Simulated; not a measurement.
Input and command of a calculation (plane waves; scalar-relativistic PAW potentials unless the input names others):

```yaml
crystal:
  lattice:
    - [-0.0010845088, -2.8852024462, -2.8848512579]
    - [-2.8862407614, 0.0004526407, -2.8863884074]
    - [2.8730956356, 2.8766687688, -5.7600843298]
  atoms:
    - { symbol: Sn, position: [0.7496432889, 0.750900443, 0.7502071209] }
    - { symbol: Sn, position: [0.2496476166, 0.2507812216, 0.2502012986] }
    - { symbol: S, position: [0.0003521717, -0.0008415807, -0.0001968267] }
    - { symbol: S, position: [0.5003569228, 0.4991599161, 0.4997884072] }
basis:
  ecutwfc: 420
kpoints:
  mp_grid: { grid: [6, 6, 8] }
hamiltonian:
  xc: pbe
  dispersion: d3bj
scf:
  occupations: { method: gaussian, width: 0.05 }
  max_iter: 2.5
output:
  forces: true
  eigenvalues: true
  stress: true
```

```bash
dft run input.yaml --threads 2 --pin off --max-ram 5120MiB --backend cpu --events-out ev --progress --plain --runs-dir out
```

Question: What will the program do with this input?

Answer: The program refuses it, because of a value of the wrong type (scf.max_iter: not typed → 2.5). Without that key it is accepted.

Abridged log:
```
Error: YAML parse error: error: line 20 column 13: invalid u64
  --> <input>:20:13
   |
18 | scf:
19 |   occupations: { method: gaussian, width: 0.05 }
20 |   max_iter: 2.5
   |             ^ invalid u64
21 | output:
22 |   forces: true
   |
```